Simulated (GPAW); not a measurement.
# Si (Fd-3m) in GPAW: further runs

One crystal, Si, is run at these levels: r2SCAN+D3(BJ), BLYP+D3(BJ); tasks: equation of state.

Program: GPAW 26.7.0. These are calculated values, not measurements. Logs are shortened: lines on timing, memory, paths and dates and some standing lists are left out, and cuts for length are marked. The log counts tension as positive stress, the text compression.

## 1. The structure

The structure is cubic, space group Fd-3m (No. 227). The conventional cell has a = 5.444 Å, b = 5.444 Å, c = 5.444 Å, α = 90.00°, β = 90.00°, γ = 90.00°. Si (site symmetry -43m) is surrounded by 4 Si at 2.36 Å.

## 2. Equation of state, r2SCAN+D3(BJ)

Contents of run.py:

```python
import spglib
from ase import Atoms
from ase.calculators.mixing import SumCalculator
from ase.eos import EquationOfState
from ase.io import Trajectory, read
from ase.units import GPa
from dftd3.ase import DFTD3
from gpaw import GPAW, PW

atoms = read('Si.cif')
cell, positions, numbers = spglib.find_primitive(
    (atoms.cell[:], atoms.get_scaled_positions(), atoms.numbers), symprec=1e-4)
atoms = Atoms(numbers, cell=cell, scaled_positions=positions, pbc=True)

traj = Trajectory('eos.traj', 'w')
volumes, energies = [], []
for x in [0.94, 0.96, 0.98, 1.0, 1.02, 1.04, 1.06]:
    a = atoms.copy()
    a.set_cell(atoms.cell * x**(1 / 3), scale_atoms=True)
    calc = GPAW(mode=PW(600),
                xc='MGGA_X_R2SCAN+MGGA_C_R2SCAN',
                kpts={'size': (8, 8, 8), 'gamma': True},
                occupations={'name': 'fermi-dirac', 'width': 0.05},
                nbands=11,
                convergence={'density': 1e-05, 'energy': 1e-05},
                maxiter=150,
                txt=f'eos-{x:.2f}.txt')
    a.calc = SumCalculator([calc, DFTD3(method='r2scan', damping='d3bj')])
    energies.append(a.get_potential_energy())
    volumes.append(a.get_volume())
    p = -a.get_stress()[:3].mean() / GPa
    calc.write(f'eos-{x:.2f}.gpw')
    traj.write(a)
    print(f'{x:.2f} {volumes[-1]:10.4f} A^3 {energies[-1]:14.6f} eV {p:9.3f} GPa', flush=True)

v0, e0, B = EquationOfState(volumes, energies, eos='birchmurnaghan').fit()
print(f'V0 = {v0:.4f} A^3, E0 = {e0:.6f} eV, B0 = {B / GPa:.2f} GPa')
```

Contents of Si.cif:

```cif
data_Si
_cell_length_a 5.44370237
_cell_length_b 5.44370237
_cell_length_c 5.44370237
_cell_angle_alpha 90.00000000
_cell_angle_beta 90.00000000
_cell_angle_gamma 90.00000000
_space_group_name_H-M_alt 'Fd-3m'
_space_group_name_Hall 'F 4d 2 3 -1d'
_space_group_IT_number 227
loop_
_space_group_symop_operation_xyz
'x,y,z'
'-y+1/4,x+1/4,z+1/4'
'-x,-y+1/2,z+1/2'
'y+3/4,-x+1/4,z+3/4'
'x,-y,-z'
'-y+1/4,-x+3/4,-z+3/4'
'-x,y+1/2,-z+1/2'
'y+3/4,x+3/4,-z+1/4'
'z,x,y'
'z+1/4,-y+1/4,x+1/4'
'z+1/2,-x,-y+1/2'
'z+3/4,y+3/4,-x+1/4'
'-z,x,-y'
'-z+3/4,-y+1/4,-x+3/4'
'-z+1/2,-x,y+1/2'
'-z+1/4,y+3/4,x+3/4'
'y,z,x'
'x+1/4,z+1/4,-y+1/4'
'-y+1/2,z+1/2,-x'
'-x+1/4,z+3/4,y+3/4'
'-y,-z,x'
'-x+3/4,-z+3/4,-y+1/4'
'y+1/2,-z+1/2,-x'
'x+3/4,-z+1/4,y+3/4'
'-x+1/4,-y+1/4,-z+1/4'
'y,-x,-z'
'x+1/4,y+3/4,-z+3/4'
'-y+1/2,x,-z+1/2'
'-x+1/4,y+1/4,z+1/4'
'y,x+1/2,z+1/2'
'x+1/4,-y+3/4,z+3/4'
'-y+1/2,-x+1/2,z'
'-z+1/4,-x+1/4,-y+1/4'
'-z,y,-x'
'-z+3/4,x+1/4,y+3/4'
'-z+1/2,-y+1/2,x'
'z+1/4,-x+1/4,y+1/4'
'z+1/2,y,x+1/2'
'z+3/4,x+1/4,-y+3/4'
'z,-y+1/2,-x+1/2'
'-y+1/4,-z+1/4,-x+1/4'
[... 89 lines left out ...]
'-z+1/4,x+1/4,y+1/4'
'-z,-y+1/2,x+1/2'
'z+3/4,-x+1/4,y+3/4'
'z,y,x'
'z+1/4,x+1/4,-y+1/4'
'z+1/2,-y+1/2,-x'
'-y+3/4,-z+1/4,-x+3/4'
'-x+1/2,-z,y+1/2'
'y+1/4,-z+3/4,x+3/4'
'x+1/2,-z+1/2,-y'
'y+3/4,z+1/4,-x+3/4'
'x,z+1/2,y+1/2'
'-y+1/4,z+3/4,x+3/4'
'-x,z,-y'
'x+1/2,y+1/2,z'
'-y+3/4,x+3/4,z+1/4'
'-x+1/2,-y,z+1/2'
'y+1/4,-x+3/4,z+3/4'
'x+1/2,-y+1/2,-z'
'-y+3/4,-x+1/4,-z+3/4'
'-x+1/2,y,-z+1/2'
'y+1/4,x+1/4,-z+1/4'
'z+1/2,x+1/2,y'
'z+3/4,-y+3/4,x+1/4'
'z,-x+1/2,-y+1/2'
'z+1/4,y+1/4,-x+1/4'
'-z+1/2,x+1/2,-y'
'-z+1/4,-y+3/4,-x+3/4'
'-z,-x+1/2,y+1/2'
'-z+3/4,y+1/4,x+3/4'
'y+1/2,z+1/2,x'
'x+3/4,z+3/4,-y+1/4'
'-y,z,-x'
'-x+3/4,z+1/4,y+3/4'
'-y+1/2,-z+1/2,x'
'-x+1/4,-z+1/4,-y+1/4'
'y,-z,-x'
'x+1/4,-z+3/4,y+3/4'
'-x+3/4,-y+3/4,-z+1/4'
'y+1/2,-x+1/2,-z'
'x+3/4,y+1/4,-z+3/4'
'-y,x+1/2,-z+1/2'
'-x+3/4,y+3/4,z+1/4'
'y+1/2,x,z+1/2'
'x+3/4,-y+1/4,z+3/4'
'-y,-x,z'
'-z+3/4,-x+3/4,-y+1/4'
'-z+1/2,y+1/2,-x'
'-z+1/4,x+3/4,y+3/4'
'-z,-y,x'
'z+3/4,-x+3/4,y+1/4'
'z,y+1/2,x+1/2'
'z+1/4,x+3/4,-y+3/4'
'z+1/2,-y,-x+1/2'
'-y+3/4,-z+3/4,-x+1/4'
'-x+1/2,-z+1/2,y'
'y+1/4,-z+1/4,x+1/4'
'x+1/2,-z,-y+1/2'
'y+3/4,z+3/4,-x+1/4'
'x,z,y'
'-y+1/4,z+1/4,x+1/4'
'-x,z+1/2,-y+1/2'
loop_
_atom_site_label
_atom_site_type_symbol
_atom_site_symmetry_multiplicity
_atom_site_Wyckoff_symbol
_atom_site_fract_x
_atom_site_fract_y
_atom_site_fract_z
_atom_site_occupancy
Si1 Si 8 a 0.5000000000 0.0000000000 0.5000000000 1
```

Potentials or basis: GPAW PAW data sets (gpaw-data 1.2.1), pw.

Command:

```bash
$ OMP_NUM_THREADS=1 python run.py
```

The program printed:

```text
__  _  _
 | _ |_)|_||  |
 |__||  | ||/\| - 26.7.0

Input parameters:
  mode=PW(ecut=600.0),
  convergence={'density': 1e-05, 'energy': 1e-05},
  kpts=MonkhorstPack(size=(8, 8, 8), gamma=True),
  maxiter=150,
  nbands=11,
  occupations=Occupations(name='fermi-dirac', width=0.05),
  xc=XC(name='MGGA_X_R2SCAN+MGGA_C_R2SCAN')

Diagonalizing LCAO Hamiltonian
Converting LCAO to pw mode

           Si

       Si

Atoms  # Å, Bohr magnetons
|   | symbol |        x |        y |        z |    initial magnetic moments |
|---|--------|----------|----------|----------|-----------------------------|
| 0 |     Si | 0.000000 | 0.000000 | 0.000000 | ( 0.0000,  0.0000,  0.0000) |
| 1 |     Si | 1.333144 | 1.333144 | 1.333144 | ( 0.0000,  0.0000,  0.0000) |

Unit cell  # Å
| periodic |        x |        y |        z |  lengths |    angles |
|----------|----------|----------|----------|----------|-----------|
|      yes | 0.000000 | 2.666288 | 2.666288 | 3.770700 | 60.000000 |
|      yes | 2.666288 | 0.000000 | 2.666288 | 3.770700 | 60.000000 |
|      yes | 2.666288 | 2.666288 | 0.000000 | 3.770700 | 60.000000 |

Number of symmetries: 24
Symmetry operations  # r_c * U_cc + t_c -> r_c
|    | kind |            matrix            |
|----|------|------------------------------|
|  0 |  E   |  1, 0, 0,  0, 1, 0,  0, 0, 1 |
|  1 |  σ   |  1, 0, 0,  0, 0, 1,  0, 1, 0 |
|  2 |  σ   |  1, 0,-1,  0, 1,-1,  0, 0,-1 |
|  3 |  C3  |  1, 0,-1,  0, 0,-1,  0, 1,-1 |
|  4 |  C3  |  1,-1, 0,  0,-1, 1,  0,-1, 0 |
|  5 |  σ   |  1,-1, 0,  0,-1, 0,  0,-1, 1 |
|  6 |  σ   |  0, 1, 0,  1, 0, 0,  0, 0, 1 |
|  7 |  C3  |  0, 1, 0,  0, 0, 1,  1, 0, 0 |
|  8 |  C2  |  0, 1,-1,  1, 0,-1,  0, 0,-1 |
|  9 |  S4  |  0, 1,-1,  0, 0,-1,  1, 0,-1 |
| 10 |  C3  |  0, 0, 1,  1, 0, 0,  0, 1, 0 |
| 11 |  σ   |  0, 0, 1,  0, 1, 0,  1, 0, 0 |
| 12 |  S4  |  0, 0,-1,  1, 0,-1,  0, 1,-1 |
| 13 |  C3  |  0, 0,-1,  0, 1,-1,  1, 0,-1 |
| 14 |  S4  |  0,-1, 1,  1,-1, 0,  0,-1, 0 |
| 15 |  C2  |  0,-1, 1,  0,-1, 0,  1,-1, 0 |
| 16 |  C3  |  0,-1, 0,  1,-1, 0,  0,-1, 1 |
| 17 |  S4  |  0,-1, 0,  0,-1, 1,  1,-1, 0 |
| 18 |  S4  | -1, 1, 0, -1, 0, 1, -1, 0, 0 |
| 19 |  C3  | -1, 1, 0, -1, 0, 0, -1, 0, 1 |
| 20 |  C3  | -1, 0, 1, -1, 1, 0, -1, 0, 0 |
| 21 |  S4  | -1, 0, 1, -1, 0, 0, -1, 1, 0 |
| 22 |  σ   | -1, 0, 0, -1, 1, 0, -1, 0, 1 |
| 23 |  C2  | -1, 0, 0, -1, 0, 1, -1, 1, 0 |

BZ-sampling:
  Number of BZ points: 512
  Number of IBZ points: 29

  Monkhorst-Pack size: [8, 8, 8]
  Monkhorst-Pack shift: [0.0625, 0.0625, 0.0625]

K-points  # in reciprocal-cell coordinates
|     |                                coordinates |     weight |
|-----|--------------------------------------------|------------|
|   0 | (  0.00000000,   0.00000000,   0.00000000) | 0.00195312 |
|   1 | (  0.12500000,   0.12500000,   0.00000000) | 0.01171875 |
|   2 | (  0.12500000,   0.12500000,   0.12500000) | 0.01562500 |
|   3 | (  0.25000000,   0.12500000,   0.12500000) | 0.02343750 |
|   4 | (  0.25000000,   0.25000000,   0.00000000) | 0.01171875 |
|   5 | (  0.25000000,   0.25000000,   0.12500000) | 0.04687500 |
|   6 | (  0.25000000,   0.25000000,   0.25000000) | 0.01562500 |
|   7 | (  0.37500000,   0.25000000,  -0.37500000) | 0.04687500 |
|   8 | (  0.37500000,   0.25000000,   0.12500000) | 0.04687500 |
|   9 | (  0.37500000,   0.25000000,   0.25000000) | 0.04687500 |
| ... |                                            |            |
|  28 | (  0.50000000,   0.50000000,   0.50000000) | 0.00781250 |

Plane wave coefficients: 1283
Cutoff: 600.0 eV

Spin-components: 1 (collinear spins)
Bands:           11
Projectors:      10
Spin-degeneracy: 2
Datatype:        complex128

Parallelization:
  kpt:    1
  domain: 1
  band:   1

Density:
  Valence electrons: 8.0
  Components: 1
  Grid points: [24 24 24]
  Charge: 0.0  # |e|

Potential:
  Grid points: [24 24 24]

species:
  Si:
    name:    Silicon
    Z:       14.0
    valence: 4
    core:    10
    charge:  0.0  # [|e|]
    compensation charges:
      type: gauss
      rc: 0.33  # [Å]
      lmax: 2
    cutoffs:
      filter: 1.86  # [Å]
      core: 2.06  # [Å]
    projectors
    | kind |    occ | energy [eV] | rcut [Å] |
    |------|--------|-------------|----------|
    |   3s |  2.000 |     -10.812 |    1.058 |
    |   3p |  2.000 |      -4.081 |    1.058 |
    |    s |        |      16.399 |    1.058 |
    |    p |        |      23.130 |    1.058 |
    |    d |        |       0.000 |    1.058 |

    Using partial waves for Si as LCAO basis

Reference energy: -15772.688500  # eV

eigensolver:
  PPCG
  Converge bands: occupied
  niter=2

density mixing:
  MSR1-Mixer
  Pratt-step length: 0.05
  Maximum mixing coefficient: 0.75
  Old densities: 10
  SVD Regularization: 0.005
  Good broyden scale: 1.0
  Trust region scale: 1.0
  Backstep threshold: 4.0
  History deletion threshold: 6.0
  Fourier metric: weight=20.0, sigma=0.015

occupation numbers:
  Fermi-Dirac:
    width: 0.0500  # eV

poisson solver:
  ecut: 4800.0  # eV

xc functional:
  name: MGGA_X_R2SCAN+MGGA_C_R2SCAN with 2 nearest neighbor stencil

convergence criteria:
- Maximum integral of absolute [dens]ity change: 1e-05 electrons / valence electron
- Maximum [total energy] change in last 3 cyles: 1e-05 eV / valence electron
- Maximum integral of absolute [eigenst]ate change: 4e-08 eV^2 / valence electron
maximum number of iterations: 150

SCF iterations
|iter     | |      energy | eigst |  dens |
|---------|-|-------------|-------|-------|
|iter:   1| |  -18.200087 | -0.07 |       |
|iter:   2| |  -17.276239 | -1.46 | -0.81 |
|iter:   3| |  -17.197233 | -1.76 | -0.82 |
|iter:   4| |  -17.239439 | -2.47 | -1.47 |
|iter:   5| |  -17.241538 | -3.66 | -1.91 |
|iter:   6| |  -17.241611 | -5.28 | -2.69 |
|iter:   7| |  -17.241616c| -6.41 | -3.35 |
|iter:   8| |  -17.241616c| -7.59c| -4.39 |
|iter:   9| |  -17.241616c| -8.18c| -4.88 |
|iter:  10| |  -17.241616c| -9.15c| -5.96c|

Converged in 10 steps
Energy contributions relative to reference atoms: (reference = -15772.688500)

Energy contributions:
  Kinetic:          16.109798
  Coulomb:         -13.269421
  Zero:             -0.047367
  External:          0.000000
  Xc:              -20.034621
  Entropy:          -0.000012
  Spinorbit:         0.000000
  ----------------------------
  Free energy:     -17.241622
  Extrapolated:    -17.241616

dipole moment: (-14.521695, -14.521695, -14.521695)  # |e|*Ang

Fermi level: 6.106
Eigenvalues  # (at kpt = [0.000, 0.000, 0.000])
| band index |      eig [eV] | occ [0-2] |
|------------|---------------|-----------|
|          0 |        -7.171 |     2.000 |
|          1 |         5.770 |     1.998 |
|          2 |         5.770 |     1.998 |
|          3 |         5.770 |     1.998 |
|          4 |         8.541 |     0.000 |
|          5 |         8.541 |     0.000 |
|          6 |         8.541 |     0.000 |
|          7 |        10.417 |     0.000 |
|          8 |        13.892 |     0.000 |
|          9 |        13.892 |     0.000 |
|         10 |        14.768 |     0.000 |

Gap: 0.715 eV
Transition (v -> c):
  (s=0, k=0, n=3, [0.00, 0.00, 0.00]) -> (s=0, k=12, n=4, [0.38, 0.38, 0.00])
Direct/indirect transitions are different
Direct gap: 2.770 eV
Transition at: (s=0, k=0, n=3, [0.00, 0.00, 0.00])

Stress tensor  # eV/Ang^3
|         x |         y |         z |
|-----------|-----------|-----------|
| -0.044927 |  0.000000 | -0.000000 |
|  0.000000 | -0.044927 |  0.000000 |
| -0.000000 |  0.000000 | -0.044927 |

# Writing to eos-0.94.gpw (mode='')
```

Wall time 3 min (1 thread of Intel Xeon Platinum 8375C at 2.90GHz (Ice Lake), shared host); peak memory 0.37 GiB.

Results:

- Equilibrium volume: 20.01 Å³/atom (rough: see the caveat)
- Bulk modulus: 97 GPa (rough)

Energy against volume, from the lowest point:
```csv
volume (Å³/atom),energy (meV/atom)
18.955,18.40
19.358,6.58
19.761,0.65
20.165,0.00
20.568,4.09
20.971,12.41
21.375,24.45
```

Caveat: the PAW data sets were made with another functional, which shifts forces and pressure a little.

## 3. Equation of state, BLYP+D3(BJ)

Changes to run.py since step 2:

```diff
@@ -7,3 +7,5 @@
 from dftd3.ase import DFTD3
-from gpaw import GPAW, PW
+from gpaw import GPAW, PW, setup_paths
+
+setup_paths.insert(0, '.')
 
@@ -20,3 +22,3 @@
     calc = GPAW(mode=PW(600),
-                xc='MGGA_X_R2SCAN+MGGA_C_R2SCAN',
+                xc='BLYP',
                 kpts={'size': (8, 8, 8), 'gamma': True},
@@ -25,5 +27,6 @@
                 convergence={'density': 1e-05, 'energy': 1e-05},
+                eigensolver='davidson',
                 maxiter=150,
                 txt=f'eos-{x:.2f}.txt')
-    a.calc = SumCalculator([calc, DFTD3(method='r2scan', damping='d3bj')])
+    a.calc = SumCalculator([calc, DFTD3(method='blyp', damping='d3bj')])
     energies.append(a.get_potential_energy())
```

Si.cif is that of step 2.

Potentials or basis: PAW data sets generated in the run's folder for this functional, pw.

Command:

```bash
$ gpaw-setup -f BLYP Si
$ OMP_NUM_THREADS=1 python run.py
```

Wall time 56 s (1 thread of Intel Xeon Platinum 8375C at 2.90GHz (Ice Lake), shared host); peak memory 0.23 GiB.

Results (log left out):

```
Equilibrium volume                      : 19.86 Å³/atom
Bulk modulus                            : 86 GPa
Pressure derivative of the bulk modulus : 6.5 (rough: it moves with the points fitted)
```

Energy against volume, from the lowest point:
| volume (Å³/atom) | energy (meV/atom) |
| --- | --- |
| 18.955 | 12.48 |
| 19.358 | 3.61 |
| 19.761 | 0.00 |
| 20.165 | 0.99 |
| 20.568 | 6.00 |
| 20.971 | 14.40 |
| 21.375 | 25.56 |
